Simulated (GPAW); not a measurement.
# Ge (Fd-3m) in GPAW: a series of runs

The runs below take Ge through relaxation of cell and atoms, with RPBE+D3(BJ), RPBE+D4, revPBE+D3(BJ), revPBE+D4.

Everything below comes from runs of GPAW 26.7.0. Logs are shortened: lines on timing, memory, paths and dates and some standing lists are left out, and cuts for length are marked. The log counts tension as positive stress, the text compression.

### 1 The structure

It takes space group Fd-3m (No. 227, cubic). The conventional cell has a = 5.658 Å, b = 5.658 Å, c = 5.658 Å, α = 90.00°, β = 90.00°, γ = 90.00°. Ge (site symmetry -43m) is surrounded by 4 Ge at 2.45 Å.

### 2 Relaxation of cell and atoms, RPBE+D3(BJ)

File run.py:

```python
from ase.calculators.mixing import SumCalculator
from ase.filters import FrechetCellFilter
from ase.io import read, write
from ase.optimize import LBFGS
from dftd3.ase import DFTD3
from gpaw import GPAW, PW

atoms = read('POSCAR')

calc = GPAW(mode=PW(600),
            xc='RPBE',
            kpts={'size': (8, 8, 8), 'gamma': True},
            occupations={'name': 'fermi-dirac', 'width': 0.05},
            nbands=11,
            convergence={'density': 1e-05, 'forces': 0.0001},
            maxiter=150,
            txt='gpaw.txt')
atoms.calc = SumCalculator([calc, DFTD3(method='rpbe', damping='d3bj')])
opt = LBFGS(FrechetCellFilter(atoms), trajectory='relax.traj', logfile='-')
done = opt.run(fmax=0.02, steps=100)
calc.write('gs.gpw')
write('result.traj', atoms)
print('Converged:', done)
print('Cell:', atoms.cell.cellpar().round(4))
print('Volume:', round(atoms.get_volume(), 4))
print(atoms.get_scaled_positions().round(5))
```

File POSCAR:

```
Ge
1.0
    0.0000000000      2.8289100000      2.8289100000
    2.8289100000      0.0000000000      2.8289100000
    2.8289100000      2.8289100000      0.0000000000
Ge
2
Direct
    0.7500000000      0.7500000000      0.7500000000
    0.5000000000      0.5000000000      0.5000000000
```

Potentials or basis: the program's PAW data sets (release 1.2.1) made for this functional, pw.

Started as:

```sh
OMP_NUM_THREADS=1 python run.py
```

gpaw.txt:

```text
__  _  _
 | _ |_)|_||  |
 |__||  | ||/\| - 26.7.0

Input parameters:
  mode=PW(ecut=600.0),
  convergence={'density': 1e-05, 'forces': 0.0001},
  kpts=MonkhorstPack(size=(8, 8, 8), gamma=True),
  maxiter=150,
  nbands=11,
  occupations=Occupations(name='fermi-dirac', width=0.05),
  xc=XC(name='RPBE')

Diagonalizing LCAO Hamiltonian
Converting LCAO to pw mode

           Ge

       Ge

Atoms  # Å, Bohr magnetons
|   | symbol |        x |        y |        z |    initial magnetic moments |
|---|--------|----------|----------|----------|-----------------------------|
| 0 |     Ge | 4.243365 | 4.243365 | 4.243365 | ( 0.0000,  0.0000,  0.0000) |
| 1 |     Ge | 2.828910 | 2.828910 | 2.828910 | ( 0.0000,  0.0000,  0.0000) |

Unit cell  # Å
| periodic |        x |        y |        z |  lengths |    angles |
|----------|----------|----------|----------|----------|-----------|
|      yes | 0.000000 | 2.828910 | 2.828910 | 4.000683 | 60.000000 |
|      yes | 2.828910 | 0.000000 | 2.828910 | 4.000683 | 60.000000 |
|      yes | 2.828910 | 2.828910 | 0.000000 | 4.000683 | 60.000000 |

Number of symmetries: 24
Symmetry operations  # r_c * U_cc + t_c -> r_c
|    | kind |            matrix            |
|----|------|------------------------------|
|  0 |  E   |  1, 0, 0,  0, 1, 0,  0, 0, 1 |
|  1 |  σ   |  1, 0, 0,  0, 0, 1,  0, 1, 0 |
|  2 |  σ   |  1, 0,-1,  0, 1,-1,  0, 0,-1 |
|  3 |  C3  |  1, 0,-1,  0, 0,-1,  0, 1,-1 |
|  4 |  C3  |  1,-1, 0,  0,-1, 1,  0,-1, 0 |
|  5 |  σ   |  1,-1, 0,  0,-1, 0,  0,-1, 1 |
|  6 |  σ   |  0, 1, 0,  1, 0, 0,  0, 0, 1 |
|  7 |  C3  |  0, 1, 0,  0, 0, 1,  1, 0, 0 |
|  8 |  C2  |  0, 1,-1,  1, 0,-1,  0, 0,-1 |
[... 124 lines left out ...]
SCF iterations
|iter     | |      energy | eigst |  dens |force |
|---------|-|-------------|-------|-------|------|
|iter:   1| |   -8.289376 | -0.46 |       |      |
|iter:   2| |   -8.290089 | -2.72 | -0.91 |      |
|iter:   3| |   -8.287273c| -2.67 | -0.93 |      |
|iter:   4| |   -8.289978c| -3.46 | -1.51 |      |
|iter:   5| |   -8.290189c| -5.04 | -2.45 |      |
|iter:   6| |   -8.290210c| -6.35 | -3.01 |      |
|iter:   7| |   -8.290211c| -7.68c| -3.78 |      |
|iter:   8| |   -8.290211c| -7.98c| -4.75 |      |
|iter:   9| |   -8.290211c| -8.26c| -5.17c|      |
|iter:  10| |   -8.290211c| -9.65c| -6.27c|-16.22c|

Converged in 10 steps
Energy contributions relative to reference atoms: (reference = -114207.418677)

Energy contributions:
  Kinetic:          26.364129
  Coulomb:         -23.389494
  Zero:             -0.000059
  External:          0.000000
  Xc:              -11.264580
  Entropy:          -0.000413
  Spinorbit:         0.000000
  ----------------------------
  Free energy:      -8.290418
  Extrapolated:     -8.290211
[... 19 lines left out ...]
Gap: 0.197 eV
Transition (v -> c):
  (s=0, k=0, n=3, [0.00, 0.00, 0.00]) -> (s=0, k=0, n=4, [0.00, 0.00, 0.00])
No difference between direct/indirect transitions

Stress tensor  # eV/Ang^3
|         x |         y |         z |
|-----------|-----------|-----------|
| -0.035598 |  0.000000 |  0.000000 |
|  0.000000 | -0.035598 |  0.000000 |
|  0.000000 |  0.000000 | -0.035598 |

Forces  # eV/Ang
|       x |        y |        z |
|---------|----------|----------|
| 0.00000 | -0.00000 | -0.00000 |  # Ge   0
| 0.00000 |  0.00000 |  0.00000 |  # Ge   1

Interpolating wave functions to new cell

           Ge

       Ge

Atoms  # Å, Bohr magnetons
|   | symbol |        x |        y |        z |    initial magnetic moments |
|---|--------|----------|----------|----------|-----------------------------|
| 0 |     Ge | 4.226228 | 4.226228 | 4.226228 | ( 0.0000,  0.0000,  0.0000) |
| 1 |     Ge | 2.817485 | 2.817485 | 2.817485 | ( 0.0000,  0.0000,  0.0000) |

Unit cell  # Å
| periodic |        x |        y |        z |  lengths |    angles |
|----------|----------|----------|----------|----------|-----------|
|      yes | 0.000000 | 2.817485 | 2.817485 | 3.984526 | 60.000000 |
|      yes | 2.817485 | 0.000000 | 2.817485 | 3.984526 | 60.000000 |
[... 50 lines left out ...]
|  6 |  σ   |  0, 1, 0,  1, 0, 0,  0, 0, 1 |
|  7 |  C3  |  0, 1, 0,  0, 0, 1,  1, 0, 0 |
|  8 |  C2  |  0, 1,-1,  1, 0,-1,  0, 0,-1 |
[... 124 lines left out ...]
SCF iterations
|iter     | |      energy | eigst |  dens |force |
|---------|-|-------------|-------|-------|------|
|iter:   1| |   -8.208462 | -1.28 |       |      |
|iter:   2| |   -8.199925 | -3.98 | -1.35 |      |
|iter:   3| |   -8.135753 | -2.85 | -1.38 |      |
|iter:   4| |   -8.132650 | -3.63 | -2.07 |      |
|iter:   5| |   -8.132617c| -4.73 | -2.56 |      |
|iter:   6| |   -8.132619c| -6.67 | -3.66 |      |
|iter:   7| |   -8.132619c| -7.84c| -4.07 |      |
|iter:   8| |   -8.132619c| -8.26c| -4.98 |      |
|iter:   9| |   -8.132619c| -8.97c| -5.64c|      |
|iter:  10| |   -8.132619c|-10.23c| -6.65c|-16.07c|

Converged in 10 steps
Energy contributions relative to reference atoms: (reference = -114207.418677)

Energy contributions:
  Kinetic:          35.429177
  Coulomb:         -30.933036
  Zero:             -0.000221
  External:          0.000000
  Xc:              -12.628497
  Entropy:          -0.000082
  Spinorbit:         0.000000
  ----------------------------
  Free energy:      -8.132660
  Extrapolated:     -8.132619
[... 19 lines left out ...]
Gap: 0.493 eV
Transition (v -> c):
  (s=0, k=0, n=3, [0.00, 0.00, 0.00]) -> (s=0, k=28, n=4, [0.50, 0.50, 0.50])
Direct/indirect transitions are different
Direct gap: 0.829 eV
Transition at: (s=0, k=0, n=3, [0.00, 0.00, 0.00])

Stress tensor  # eV/Ang^3
|         x |         y |         z |
|-----------|-----------|-----------|
| -0.074981 |  0.000000 | -0.000000 |
|  0.000000 | -0.074981 |  0.000000 |
| -0.000000 |  0.000000 | -0.074981 |

Forces  # eV/Ang
|        x |        y |       z |
|----------|----------|---------|
|  0.00000 |  0.00000 | 0.00000 |  # Ge   0
| -0.00000 | -0.00000 | 0.00000 |  # Ge   1

Interpolating wave functions to new cell

           Ge

       Ge

Atoms  # Å, Bohr magnetons
|   | symbol |        x |        y |        z |    initial magnetic moments |
|---|--------|----------|----------|----------|-----------------------------|
| 0 |     Ge | 4.160209 | 4.160209 | 4.160209 | ( 0.0000,  0.0000,  0.0000) |
| 1 |     Ge | 2.773473 | 2.773473 | 2.773473 | ( 0.0000,  0.0000,  0.0000) |

Unit cell  # Å
| periodic |        x |        y |         z |  lengths |    angles |
|----------|----------|----------|-----------|----------|-----------|
|      yes | 0.000000 | 2.773473 |  2.773473 | 3.922283 | 60.000000 |
|      yes | 2.773473 | 0.000000 |  2.773473 | 3.922283 | 60.000000 |
|      yes | 2.773473 | 2.773473 | -0.000000 | 3.922283 | 60.000000 |

Number of symmetries: 24
Symmetry operations  # r_c * U_cc + t_c -> r_c
|    | kind |            matrix            |
|----|------|------------------------------|
|  0 |  E   |  1, 0, 0,  0, 1, 0,  0, 0, 1 |
|  1 |  σ   |  1, 0, 0,  0, 0, 1,  0, 1, 0 |
|  2 |  σ   |  1, 0,-1,  0, 1,-1,  0, 0,-1 |
|  3 |  C3  |  1, 0,-1,  0, 0,-1,  0, 1,-1 |
|  4 |  C3  |  1,-1, 0,  0,-1, 1,  0,-1, 0 |
|  5 |  σ   |  1,-1, 0,  0,-1, 0,  0,-1, 1 |
|  6 |  σ   |  0, 1, 0,  1, 0, 0,  0, 0, 1 |
|  7 |  C3  |  0, 1, 0,  0, 0, 1,  1, 0, 0 |
|  8 |  C2  |  0, 1,-1,  1, 0,-1,  0, 0,-1 |
[... 124 lines left out ...]
SCF iterations
|iter     | |      energy | eigst |  dens |force |
|---------|-|-------------|-------|-------|------|
|iter:   1| |   -8.155259 | -3.00 |       |      |
|iter:   2| |   -8.155122 | -5.75 | -2.24 |      |
|iter:   3| |   -8.154091c| -4.63 | -2.27 |      |
|iter:   4| |   -8.154041c| -5.42 | -2.97 |      |
|iter:   5| |   -8.154040c| -6.52 | -3.47 |      |
|iter:   6| |   -8.154040c| -7.88c| -4.55 |      |
|iter:   7| |   -8.154040c| -8.30c| -4.97 |      |
|iter:   8| |   -8.154040c| -9.39c| -5.89c|      |
|iter:   9| |   -8.154040c|-10.14c| -6.59c|-16.27c|

Converged in 9 steps
Energy contributions relative to reference atoms: (reference = -114207.418677)

Energy contributions:
  Kinetic:          34.413910
  Coulomb:         -30.087292
  Zero:             -0.000215
  External:          0.000000
  Xc:              -12.480398
  Entropy:          -0.000090
  Spinorbit:         0.000000
  ----------------------------
  Free energy:      -8.154085
  Extrapolated:     -8.154040
[... 19 lines left out ...]
Gap: 0.470 eV
Transition (v -> c):
  (s=0, k=0, n=3, [0.00, 0.00, 0.00]) -> (s=0, k=28, n=4, [0.50, 0.50, 0.50])
Direct/indirect transitions are different
Direct gap: 0.761 eV
Transition at: (s=0, k=0, n=3, [0.00, 0.00, 0.00])

Stress tensor  # eV/Ang^3
|         x |         y |         z |
|-----------|-----------|-----------|
| -0.070324 |  0.000000 | -0.000000 |
|  0.000000 | -0.070324 | -0.000000 |
| -0.000000 | -0.000000 | -0.070324 |

Forces  # eV/Ang
|        x |        y |       z |
|----------|----------|---------|
| -0.00000 | -0.00000 | 0.00000 |  # Ge   0
|  0.00000 |  0.00000 | 0.00000 |  # Ge   1

# Writing to gs.gpw (mode='')
```

Run time: 38 s. Hardware: 1 thread of Arm Neoverse V1, shared host; peak memory 0.18 GiB.

Results:

* Free energy: -10.8569 eV
* Relaxed volume: 21.33 Å³/atom
* Relaxed cell: a = 3.922 Å, b = 3.922 Å, c = 3.922 Å, α = 60.00°, β = 60.00°, γ = 60.00°
* Space group after relaxing (to 0.05 Å): Fd-3m (No. 227)
* Energy gained by relaxing: 17.4 meV/atom
* Ionic steps: 4
* Pressure after relaxing: 0.0 GPa
* Band gap on the k mesh: 0.47 eV, indirect (least direct gap 0.76 eV)
* Dispersion energy per atom: -1.351 eV

The path:
| step | energy change (eV) | largest force (eV/Å) | pressure (GPa) | volume (Å³) |
| --- | --- | --- | --- | --- |
| 1 | 0.0000 | 0.0000 | -4.01 | 45.28 |
| 2 | -0.0125 | 0.0000 | -3.32 | 44.73 |
| 3 | -0.0344 | 0.0000 | 0.51 | 42.37 |
| 4 | -0.0348 | 0.0000 | -0.04 | 42.67 |

Final structure:
```cif
data_structure
_symmetry_space_group_name_H-M 'P 1'
_symmetry_Int_Tables_number 1
_cell_length_a 3.9223
_cell_length_b 3.9223
_cell_length_c 3.9223
_cell_angle_alpha 60.000
_cell_angle_beta 60.000
_cell_angle_gamma 60.000
_cell_volume 42.67
loop_
_atom_site_label
_atom_site_type_symbol
_atom_site_fract_x
_atom_site_fract_y
_atom_site_fract_z
_atom_site_occupancy
Ge1 Ge 0.75000 0.75000 0.75000 1
Ge2 Ge 0.50000 0.50000 0.50000 1
```

Caveat: the real-space grid changes only in steps as the cell moves.

[end of part 1 of 2]
